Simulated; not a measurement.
Crystal: TiPd.

```
CELL_PARAMETERS angstrom
3.18000 0.00000 0.00000
0.00000 3.18000 0.00000
0.00000 0.00000 3.18000
ATOMIC_POSITIONS crystal
Pd 0.00000 0.00000 0.00000
Ti 0.50000 0.50000 0.50000
```

```yaml
Program: an electronic-structure code
Task: relaxation of cell and atoms
Functional: RPBE
Dispersion: D3(BJ)
Potentials_or_basis: built-in PAW
Cutoff: "420 eV (not typed: the program's choice for these potentials)"
k_mesh: 8 × 8 × 8
Occupations: fermi-dirac, width 0.05 eV
Spin: no spin polarisation
```

At the start: volume 16.08 Å³/atom.

Q: Where does the relaxation end?

A: It ends after 8 steps and the volume is 13.06 Å³/atom (-18.8 %); space group Pm-3m (No. 221, to 0.05 Å).

The path:
| step | energy change (eV) | largest force (eV/Å) | volume (Å³) |
| --- | --- | --- | --- |
| 1 | 0.0000 | 0.0000 | 32.16 |
| 2 | -0.7569 | 0.0000 | 27.68 |
| 3 | -0.8169 | 0.0000 | 25.47 |
| 4 | -0.8300 | 0.0000 | 26.16 |
| 5 | -0.8301 | 0.0000 | 26.10 |
| 6 | -0.8253 | 0.0000 | 26.10 |
| 7 | -0.8253 | 0.0000 | 26.11 |
| 8 | -0.8253 | 0.0000 | 26.11 |

Final structure:
```yaml
crystal:
  lattice:
    - [2.96686, 0.00000, 0.00000]
    - [0.00000, 2.96686, 0.00000]
    - [0.00000, 0.00000, 2.96686]
  atoms:
    - { symbol: Pd, position: [0.00000, 0.00000, 0.00000] }
    - { symbol: Ti, position: [0.50000, 0.50000, 0.50000] }
```

Caveat: the volume moved by over 15 %; the plane-wave basis is chosen anew once the cell has moved, so the energies of steps on either side of that aren't comparable; the volume moved by -19 % from the deposited cell, more than functionals usually miss; the PAW data sets come from PBE, with cores solved anew for the run's functional, which leaves a small shift of forces and pressure.

The RPBE+D3(BJ) cell relaxation behind this (2 atoms in its input) took 1.7 s of wall time on 2 threads of AMD EPYC 9R45 (Zen 5), with a peak memory of 0.39 GiB. The command was `dft run input.yaml --threads 2 --pin off --max-ram 5632MiB --backend cpu --events-out ev --progress --plain --runs-dir out`. The host was shared, and the program was a development build.
